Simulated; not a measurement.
The system is EuNiGe3.

```
Eu Ge Ni
1.0
    -2.16576    2.16576    4.90648
     2.16576   -2.16576    4.90648
     2.16576    2.16576   -4.90648
Eu Ge Ni
1 3 1
Cartesian
  0.0000 0.0000 0.0160
  0.0000 0.0000 5.7228
  0.0000 2.1658 2.4275
  2.1658 0.0000 2.4275
  0.0000 0.0000 3.3947
```

The cell is a database's computed one.

| Quantity | Value |
| --- | --- |
| Program | unnamed code |
| Task | single point |
| Functional | PBEsol |
| Potentials or basis | built-in PAW |
| Cutoff | 420 eV (not typed: the program's choice for these potentials) |
| k mesh | 9 × 9 × 9 |
| Occupations | fermi-dirac, width 0.05 eV |
| Spin | collinear spin, ferromagnetic start |
| Starting moments | [7.0, 0.0, 0.0, 0.0, 1.0] μB |

On this cell: pressure -2.7 GPa; largest force 0.171 eV/Å; net moment 6.75 μB per cell; site moments Eu +6.67; Ge -0.01; Ni -0.02 μB; band gap on the k mesh none (metal or under the smearing width).

The same run follows on a disturbed copy (atoms moved at random, drawn with an rms of 0.05 Å):

```xyz
5
Lattice="-2.1658 2.1658 4.9065 2.1658 -2.1658 4.9065 2.1658 2.1658 -4.9065" Properties=species:S:1:pos:R:3 pbc="T T T"
Eu    0.0285   -0.0123   -0.0031
Ge    0.0017    0.0566    5.7103
Ge    0.0587    2.1671    2.4693
Ge    2.1597    0.0393    2.4543
Ni   -0.0121   -0.0238    3.4261
```

**Question.** What changes?

**Answer.** The energy (extrapolated to zero smearing) moves by +6.2 meV/atom; pressure -2.6 GPa; largest force 0.390 eV/Å; net moment 6.75 μB per cell; site moments Eu +6.67; Ge -0.01; Ni -0.02 μB; band gap on the k mesh none (metal or under the smearing width).

Forces in eV/Å, atoms in the order of the input:
```
Eu  -0.098  0.175  0.294
Ge   0.132 -0.245  0.273
Ge  -0.188 -0.107 -0.203
Ge   0.085 -0.046 -0.123
Ni   0.069  0.223 -0.241
```

Stress tensor (GPa, compression positive):
```
-2.82 -0.05  0.19
-0.05 -2.66  0.38
 0.19  0.38 -2.22
```

Caveats: spin-orbit coupling is left out, which moves the levels of the heavy elements; without U or exact exchange the f levels are misplaced, which can close gaps and shift moments and volumes; the PAW data sets come from PBE, with cores solved anew for the run's functional, which leaves a small shift of forces and pressure.

Timing: of two timed runs behind this (PBEsol single point; inputs of 5 atoms), the shorter took 74 s of wall time and the longer 6.2 min, on 2 threads of AMD EPYC 7R43 (Zen 3). Launch command: `dft run input.yaml --threads 2 --pin off --max-ram 5632MiB --backend cpu --events-out ev --progress --plain --runs-dir out`. The hosts were shared, and the program was a development build.
